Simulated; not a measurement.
**Ta₂CS₂: consecutive steps of a trajectory**

Level of theory: DFT PBE+D3(BJ), scalar-relativistic, plane waves, PAW. Settings: plane waves to 420 eV, k-mesh 3×3×2 (shifted by 0.0, 0.0, 0.5 steps), Fermi–Dirac smearing 0.05 eV. The mesh is coarse. Spin–orbit coupling is left out, which can shift energies with elements as heavy as these. No spin polarisation.

20 atoms, starting at 1.05 times the perfect crystal's volume (space group P-3m1); Langevin thermostat at 500 K (friction 0.02 fs⁻¹), fixed cell; 75 steps of 2 fs. The run is short and not equilibrated.

Positions in Å, velocities in 0.01 Å/fs, forces in eV/Å; dE is the potential energy from the first frame shown.

```xyz
20
Lattice="3.3068 -5.7276 0.0000 3.3068 5.7276 0.0000 0.0000 0.0000 8.5885" Properties=species:S:1:pos:R:3:v100:R:3:forces:R:3 pbc="T T T" time_fs=100.00 dE_eV=0.0000 T_K=762
Ta    3.0460   -1.8315    7.2861    0.5201   -0.2220   -0.2916    0.0161    0.6801    0.3232
Ta    1.3862    1.2047    7.2244   -0.1203    0.3929    0.1046    0.8252   -0.3859    1.5179
Ta    4.6810    1.1666    7.2906    0.2317    0.5050    0.1139    0.1173   -1.6626    0.3103
Ta    3.0950    3.9464    7.3971    0.0748    0.2171   -0.2205   -0.1009    0.5746    0.5371
Ta    1.4419   -0.6937    1.1802   -0.1119   -0.1348    0.1634    0.1385   -1.0380    0.0423
Ta    3.0124   -3.6070    1.0178    0.1672    0.0506    0.0812    1.2553   -0.6628    1.6674
Ta    3.2178    2.0816    1.2837   -0.0070   -0.0649    0.1727   -1.2894    0.2012   -0.8721
Ta    4.6337   -0.7756    1.0530   -0.2012    0.0190   -0.1094    1.1992   -0.3677    0.6102
C     1.4362    2.9924    0.0243    0.8181    0.3150   -0.5433    0.2967    0.2105   -1.1389
C     3.0168    0.2176   -0.0210   -0.4929    1.7905   -0.3277    0.2064   -0.1913   -0.7430
C    -0.1430    0.1729    0.0211   -1.0649   -0.1960    0.9176   -1.2964   -0.0394   -1.3602
C     1.4407   -2.7970   -0.0777    0.1089    0.8560    0.6294   -0.9350    2.1571    0.0641
S     1.4250   -0.8529    5.7402    0.2414   -0.3437    0.0913   -0.0154    0.7673    0.0315
S     2.9600   -3.7572    5.6057   -0.0180    0.0496    0.2172    0.9432    0.6585    0.6406
S     3.1748    2.2882    5.6736   -0.2154   -0.5820   -0.1516   -1.0544   -1.6852    0.1931
S     4.7249   -0.8422    5.6783    0.1176    0.4803    0.1263   -0.1373    0.2786    1.0426
S     3.1351   -1.7430    2.7216    0.1983    0.1354   -0.0130   -0.6472   -0.0255   -0.1205
S     1.3634    1.2163    2.7698   -0.4729    0.2357   -0.3204    0.4615   -0.6029   -0.5103
S     4.8209    0.9917    2.7989   -0.1823    0.0937    0.5961   -0.3525    0.7146   -0.7117
S     3.0607    3.9264    2.9066   -0.6424   -0.0309   -0.2863    0.3691    0.4188   -1.5234
20
Lattice="3.3068 -5.7276 0.0000 3.3068 5.7276 0.0000 0.0000 0.0000 8.5885" Properties=species:S:1:pos:R:3:v100:R:3:forces:R:3 pbc="T T T" time_fs=102.00 dE_eV=-0.0457 T_K=829
Ta    3.0561   -1.8358    7.2795    0.4896   -0.2124   -0.3592   -0.0685    0.7854    0.4506
Ta    1.3831    1.2115    7.2267   -0.1845    0.2844    0.1194    0.8353   -0.4456    1.5008
Ta    4.6850    1.1763    7.2922    0.1733    0.4614    0.0490    0.0556   -1.5884    0.4452
Ta    3.0967    3.9511    7.3923    0.0898    0.2508   -0.2558   -0.0540    0.5225    0.5276
Ta    1.4403   -0.6961    1.1834   -0.0501   -0.1065    0.1531    0.1705   -0.9086   -0.1001
Ta    3.0158   -3.6059    1.0186    0.1667    0.0581    0.0022    1.2591   -0.5993    1.6074
Ta    3.2162    2.0798    1.2874   -0.1485   -0.1119    0.1964   -1.1863    0.2995   -0.8863
Ta    4.6301   -0.7755    1.0501   -0.1570   -0.0045   -0.1854    1.0811   -0.2790    0.5729
C     1.4521    3.0005    0.0105    0.7533    0.4901   -0.8182    0.0405    0.1482   -0.9465
C     3.0098    0.2550   -0.0305   -0.1971    1.9183   -0.6033    0.2567   -0.6725   -0.5431
C    -0.1681    0.1682    0.0367   -1.4149   -0.2654    0.6284   -0.9850    0.0314   -1.4962
C     1.4425   -2.7773   -0.0636    0.0627    1.0972    0.7694   -0.9779    1.9491   -0.1012
S     1.4297   -0.8589    5.7428    0.2333   -0.2537    0.1713   -0.0408    0.8476   -0.0123
S     2.9580   -3.7558    5.6088   -0.1802    0.0828    0.0904    0.9705    0.6703    0.5516
S     3.1688    2.2747    5.6707   -0.3854   -0.7627   -0.1337   -1.0449   -1.5236    0.2757
S     4.7276   -0.8323    5.6822    0.1469    0.5112    0.2583   -0.1252    0.2356    0.9833
S     3.1398   -1.7390    2.7191    0.2634    0.2678   -0.2342   -0.7242   -0.0221   -0.0804
S     1.3549    1.2235    2.7638   -0.3808    0.4795   -0.2750    0.4919   -0.6573   -0.4306
S     4.8181    0.9929    2.8122   -0.0931    0.0331    0.7269   -0.3726    0.7254   -0.8700
S     3.0495    3.9260    2.8997   -0.4750   -0.0124   -0.4056    0.4181    0.4815   -1.4486
20
Lattice="3.3068 -5.7276 0.0000 3.3068 5.7276 0.0000 0.0000 0.0000 8.5885" Properties=species:S:1:pos:R:3:v100:R:3:forces:R:3 pbc="T T T" time_fs=104.00 dE_eV=-0.0772 T_K=807
Ta    3.0655   -1.8393    7.2725    0.4452   -0.1400   -0.3469   -0.1383    0.8899    0.5747
Ta    1.3799    1.2172    7.2293   -0.1379    0.2889    0.1368    0.8400   -0.4985    1.4661
Ta    4.6888    1.1857    7.2930    0.1992    0.4816    0.0327    0.0076   -1.4489    0.6135
Ta    3.0988    3.9559    7.3877    0.1216    0.2258   -0.2105   -0.0144    0.4972    0.5115
Ta    1.4389   -0.6985    1.1867   -0.0932   -0.1281    0.1821    0.1742   -0.7515   -0.2495
Ta    3.0179   -3.6045    1.0187    0.0505    0.0869    0.0090    1.2194   -0.5167    1.5229
Ta    3.2126    2.0780    1.2914   -0.2124   -0.0726    0.2017   -1.0412    0.4050   -0.9140
Ta    4.6267   -0.7752    1.0464   -0.1839    0.0327   -0.1784    0.9784   -0.2155    0.5497
C     1.4678    3.0079   -0.0094    0.7871    0.2462   -1.1511   -0.2285    0.1148   -0.6816
C     3.0085    0.2923   -0.0406    0.0599    1.7736   -0.3964    0.2315   -1.1465   -0.3523
C    -0.1953    0.1661    0.0484   -1.2724    0.0525    0.5318   -0.6258    0.0786   -1.5893
C     1.4417   -2.7481   -0.0473   -0.1384    1.7886    0.8405   -0.9663    1.5944   -0.2711
S     1.4345   -0.8629    5.7463    0.2413   -0.1424    0.1721   -0.0707    0.9155   -0.0845
S     2.9552   -3.7530    5.6118   -0.0998    0.1979    0.2017    0.9998    0.6739    0.4589
S     3.1611    2.2609    5.6689   -0.3812   -0.6065   -0.0416   -1.0200   -1.3613    0.3335
S     4.7308   -0.8228    5.6872    0.1720    0.4404    0.2444   -0.1203    0.2010    0.9035
S     3.1433   -1.7359    2.7155    0.0852    0.0418   -0.1251   -0.7861   -0.0087   -0.0333
S     1.3483    1.2317    2.7588   -0.2809    0.3401   -0.2184    0.5031   -0.7186   -0.3647
S     4.8165    0.9943    2.8264   -0.0739    0.1083    0.6939   -0.4038    0.7371   -1.0464
S     3.0396    3.9257    2.8899   -0.5111   -0.0132   -0.5701    0.4614    0.5588   -1.3477
20
Lattice="3.3068 -5.7276 0.0000 3.3068 5.7276 0.0000 0.0000 0.0000 8.5885" Properties=species:S:1:pos:R:3:v100:R:3:forces:R:3 pbc="T T T" time_fs=106.00 dE_eV=-0.0982 T_K=761
Ta    3.0742   -1.8416    7.2659    0.4276   -0.0894   -0.3108   -0.2063    0.9922    0.6801
Ta    1.3772    1.2227    7.2328   -0.1326    0.2629    0.2189    0.8397   -0.5686    1.4119
Ta    4.6924    1.1953    7.2938    0.1597    0.4764    0.0415   -0.0230   -1.2833    0.7776
Ta    3.1010    3.9612    7.3837    0.1030    0.3092   -0.1874   -0.0178    0.4958    0.4777
Ta    1.4365   -0.7013    1.1909   -0.1467   -0.1505    0.2286    0.1539   -0.5860   -0.3863
Ta    3.0191   -3.6027    1.0187    0.0707    0.0946   -0.0108    1.0844   -0.3994    1.3947
Ta    3.2081    2.0766    1.2959   -0.2333   -0.0658    0.2472   -0.8907    0.4913   -0.9759
Ta    4.6235   -0.7744    1.0435   -0.1431    0.0502   -0.1155    0.8952   -0.2032    0.5324
C     1.4817    3.0118   -0.0307    0.5831    0.1505   -0.9572   -0.4746    0.1458   -0.3961
C     3.0110    0.3211   -0.0502    0.1854    1.0707   -0.5520    0.1652   -1.4942   -0.1963
C    -0.2227    0.1662    0.0567   -1.4449   -0.0339    0.2944   -0.2528    0.1072   -1.6497
C     1.4349   -2.7098   -0.0332   -0.5270    2.0022    0.5636   -0.8144    1.0863   -0.3645
S     1.4370   -0.8653    5.7494    0.0157   -0.0946    0.1355   -0.0828    0.9728   -0.1545
S     2.9533   -3.7471    5.6139   -0.0910    0.3923    0.0071    1.0177    0.6516    0.3840
S     3.1542    2.2482    5.6684   -0.3072   -0.6599   -0.0138   -0.9954   -1.2117    0.3681
S     4.7337   -0.8145    5.6927    0.1212    0.3889    0.2952   -0.1197    0.1840    0.8164
S     3.1456   -1.7350    2.7120    0.1399    0.0420   -0.2202   -0.8284    0.0218    0.0152
S     1.3449    1.2396    2.7548   -0.0576    0.4432   -0.1847    0.4867   -0.7720   -0.3083
S     4.8149    0.9984    2.8392   -0.0779    0.3005    0.5785   -0.4296    0.7312   -1.1996
S     3.0313    3.9266    2.8785   -0.3180    0.1114   -0.5693    0.4925    0.6384   -1.2269
20
Lattice="3.3068 -5.7276 0.0000 3.3068 5.7276 0.0000 0.0000 0.0000 8.5885" Properties=species:S:1:pos:R:3:v100:R:3:forces:R:3 pbc="T T T" time_fs=108.00 dE_eV=-0.1063 T_K=727
Ta    3.0833   -1.8425    7.2602    0.4776   -0.0001   -0.2617   -0.2875    1.0881    0.7615
Ta    1.3751    1.2274    7.2369   -0.0820    0.1974    0.1938    0.8365   -0.6289    1.3514
Ta    4.6958    1.2049    7.2942    0.1836    0.4826    0.0028   -0.0386   -1.1195    0.9154
Ta    3.1032    3.9676    7.3800    0.1128    0.3308   -0.1827   -0.0712    0.4842    0.4303
Ta    1.4332   -0.7036    1.1953   -0.1840   -0.0826    0.2145    0.1240   -0.4316   -0.5010
Ta    3.0203   -3.6014    1.0181    0.0404    0.0344   -0.0490    0.8765   -0.2564    1.2439
Ta    3.2037    2.0757    1.3004   -0.2084   -0.0279    0.2041   -0.7548    0.5512   -1.0758
Ta    4.6208   -0.7740    1.0416   -0.1217   -0.0151   -0.0721    0.8285   -0.2006    0.5167
C     1.4905    3.0165   -0.0492    0.2909    0.3168   -0.8766   -0.6325    0.1625   -0.1582
C     3.0163    0.3389   -0.0596    0.3404    0.6981   -0.3727    0.0782   -1.6814   -0.0735
C    -0.2492    0.1669    0.0617   -1.1766    0.1069    0.2016    0.1088    0.1392   -1.6833
C     1.4246   -2.6663   -0.0219   -0.4817    2.3038    0.5685   -0.5715    0.4906   -0.3946
S     1.4374   -0.8668    5.7535    0.0178   -0.0513    0.2721   -0.0783    1.0218   -0.2343
S     2.9521   -3.7386    5.6137   -0.0269    0.4560   -0.0249    1.0279    0.6042    0.3464
S     3.1487    2.2342    5.6673   -0.2441   -0.7424   -0.0894   -0.9796   -1.0515    0.4075
S     4.7364   -0.8071    5.6983    0.1485    0.3463    0.2667   -0.1170    0.1755    0.7211
S     3.1480   -1.7346    2.7080    0.1025    0.0035   -0.1818   -0.8683    0.0557    0.0787
S     1.3430    1.2492    2.7501   -0.1320    0.5162   -0.2831    0.4656   -0.8268   -0.2436
S     4.8143    1.0052    2.8491    0.0083    0.3744    0.4035   -0.4523    0.7105   -1.3155
S     3.0267    3.9290    2.8662   -0.1434    0.1305   -0.6569    0.5057    0.7135   -1.0932
20
Lattice="3.3068 -5.7276 0.0000 3.3068 5.7276 0.0000 0.0000 0.0000 8.5885" Properties=species:S:1:pos:R:3:v100:R:3:forces:R:3 pbc="T T T" time_fs=110.00 dE_eV=-0.1010 T_K=708
Ta    3.0930   -1.8410    7.2551    0.4928    0.1537   -0.2485   -0.3814    1.1688    0.8353
Ta    1.3734    1.2312    7.2408   -0.0865    0.1903    0.1923    0.8353   -0.6627    1.3137
Ta    4.6996    1.2145    7.2948    0.1960    0.4854    0.0537   -0.0506   -0.9776    1.0371
Ta    3.1045    3.9738    7.3763    0.0226    0.2872   -0.1896   -0.1239    0.4930    0.3752
Ta    1.4294   -0.7049    1.1997   -0.1941   -0.0408    0.2288    0.0838   -0.2929   -0.5989
Ta    3.0206   -3.5999    1.0175   -0.0041    0.1129   -0.0126    0.6780   -0.0958    1.0826
Ta    3.2005    2.0747    1.3041   -0.1102   -0.0677    0.1699   -0.6438    0.5962   -1.1897
Ta    4.6183   -0.7746    1.0406   -0.1285   -0.0381   -0.0261    0.8090   -0.1810    0.4873
C     1.4961    3.0244   -0.0686    0.2604    0.4718   -1.0410   -0.7408    0.1225    0.0770
C     3.0229    0.3490   -0.0643    0.3049    0.3106   -0.0977   -0.0063   -1.7463   -0.0205
C    -0.2716    0.1711    0.0617   -1.0324    0.3131   -0.2001    0.4062    0.1287   -1.6742
C     1.4147   -2.6213   -0.0129   -0.4902    2.1485    0.3262   -0.3248   -0.1180   -0.4030
S     1.4386   -0.8655    5.7591    0.1010    0.1781    0.2816   -0.0868    1.0471   -0.3319
S     2.9525   -3.7278    5.6134    0.0659    0.6220   -0.0121    1.0252    0.5402    0.3179
S     3.1439    2.2188    5.6667   -0.2383   -0.7924    0.0335   -0.9602   -0.8825    0.4316
S     4.7388   -0.8001    5.7041    0.0964    0.3519    0.3130   -0.1032    0.1766    0.6152
S     3.1500   -1.7330    2.7041    0.0986    0.1578   -0.2074   -0.9028    0.0804    0.1509
S     1.3405    1.2586    2.7435   -0.1212    0.4204   -0.3679    0.4604   -0.8623   -0.1574
S     4.8153    1.0137    2.8559    0.0952    0.4737    0.2744   -0.4805    0.6832   -1.3984
S     3.0233    3.9320    2.8531   -0.1929    0.1635   -0.6463    0.5072    0.7822   -0.9500
20
Lattice="3.3068 -5.7276 0.0000 3.3068 5.7276 0.0000 0.0000 0.0000 8.5885" Properties=species:S:1:pos:R:3:v100:R:3:forces:R:3 pbc="T T T" time_fs=112.00 dE_eV=-0.0797 T_K=691
Ta    3.1025   -1.8382    7.2501    0.4560    0.1301   -0.2480   -0.4904    1.2271    0.9316
Ta    1.3724    1.2344    7.2444   -0.0062    0.1257    0.1663    0.8325   -0.6745    1.3095
Ta    4.7037    1.2240    7.2955    0.2129    0.4572    0.0200   -0.0631   -0.8493    1.1531
Ta    3.1047    3.9789    7.3733   -0.0103    0.2249   -0.1103   -0.1605    0.5423    0.2895
Ta    1.4257   -0.7060    1.2044   -0.1796   -0.0757    0.2391    0.0326   -0.1563   -0.6907
Ta    3.0200   -3.5983    1.0180   -0.0568    0.0496    0.0536    0.4992    0.0832    0.8955
Ta    3.1983    2.0734    1.3077   -0.1076   -0.0590    0.1872   -0.5499    0.6454   -1.3062
Ta    4.6152   -0.7756    1.0396   -0.1787   -0.0700   -0.0725    0.8345   -0.1499    0.4620
C     1.5018    3.0363   -0.0870    0.3003    0.7056   -0.7825   -0.8585   -0.0002    0.3012
C     3.0330    0.3529   -0.0639    0.7019    0.0809    0.1397   -0.1356   -1.7170   -0.0369
C    -0.2929    0.1770    0.0561   -1.0772    0.2680   -0.3488    0.6804    0.1021   -1.6067
C     1.4015   -2.5763   -0.0052   -0.8030    2.3037    0.4513   -0.0225   -0.7380   -0.4044
S     1.4422   -0.8622    5.7643    0.2570    0.1583    0.2373   -0.1259    1.0568   -0.4205
S     2.9537   -3.7143    5.6138    0.0523    0.7239    0.0588    1.0202    0.4498    0.2815
S     3.1393    2.2029    5.6675   -0.2215   -0.7939    0.0413   -0.9382   -0.7154    0.4295
S     4.7398   -0.7947    5.7108    0.0026    0.1923    0.3533   -0.0686    0.1957    0.4907
S     3.1519   -1.7291    2.7011    0.0893    0.2302   -0.0821   -0.9392    0.0736    0.2241
S     1.3395    1.2651    2.7343    0.0282    0.2346   -0.5557    0.4350   -0.8649   -0.0354
S     4.8154    1.0230    2.8605   -0.0855    0.4617    0.1848   -0.4907    0.6519   -1.4503
S     3.0195    3.9353    2.8415   -0.1917    0.1768   -0.5118    0.5086    0.8378   -0.8170
```

Problem. What is the next frame? The thermostat's random kicks make it one of many possible.

Solution.
```xyz
20
Lattice="3.3068 -5.7276 0.0000 3.3068 5.7276 0.0000 0.0000 0.0000 8.5885" Properties=species:S:1:pos:R:3:v100:R:3:forces:R:3 pbc="T T T" time_fs=114.00 dE_eV=-0.0232 T_K=725
Ta    3.1116   -1.8349    7.2446    0.4546    0.1962   -0.2986   -0.6136    1.2756    1.0500
Ta    1.3725    1.2368    7.2475    0.0115    0.1130    0.1423    0.8302   -0.6732    1.3261
Ta    4.7077    1.2336    7.2957    0.1913    0.5112    0.0066   -0.0738   -0.7325    1.2548
Ta    3.1048    3.9832    7.3714    0.0255    0.2077   -0.0808   -0.2477    0.6172    0.1788
Ta    1.4222   -0.7077    1.2093   -0.1648   -0.0903    0.2453   -0.0060   -0.0093   -0.7560
Ta    3.0194   -3.5976    1.0184   -0.0131    0.0241   -0.0084    0.3133    0.2919    0.7243
Ta    3.1958    2.0719    1.3105   -0.1437   -0.0942    0.0863   -0.4683    0.6918   -1.4302
Ta    4.6115   -0.7772    1.0378   -0.1931   -0.0871   -0.1096    0.8849   -0.1256    0.4584
C     1.5047    3.0489   -0.1014   -0.0142    0.5464   -0.6405   -0.9334   -0.1585    0.4724
C     3.0493    0.3520   -0.0635    0.9109   -0.1671   -0.0987   -0.3517   -1.6246   -0.0717
C    -0.3140    0.1840    0.0478   -1.0135    0.4263   -0.4742    0.9448    0.0561   -1.5100
C     1.3836   -2.5308    0.0015   -0.9631    2.1869    0.2160    0.3630   -1.3865   -0.3974
S     1.4449   -0.8591    5.7696    0.0142    0.1500    0.2881   -0.1687    1.0717   -0.5059
S     2.9545   -3.6984    5.6143    0.0296    0.8662   -0.0155    1.0215    0.3313    0.2374
S     3.1345    2.1868    5.6694   -0.2580   -0.8024    0.1481   -0.9190   -0.5528    0.4029
S     4.7382   -0.7904    5.7173   -0.1573    0.2345    0.2860   -0.0074    0.2267    0.3586
S     3.1551   -1.7237    2.7015    0.2313    0.3121    0.1151   -0.9888    0.0407    0.2596
S     1.3409    1.2700    2.7237    0.1037    0.2542   -0.4934    0.3813   -0.8546    0.1038
S     4.8136    1.0320    2.8623   -0.0948    0.4332   -0.0055   -0.4767    0.6219   -1.4705
S     3.0152    3.9382    2.8301   -0.2404    0.1063   -0.6236    0.5162    0.8927   -0.6855
```

Cost: 1 run of about 37 core-minutes (earlier runs that led there not counted), on Arm Neoverse V1 (shared hosts).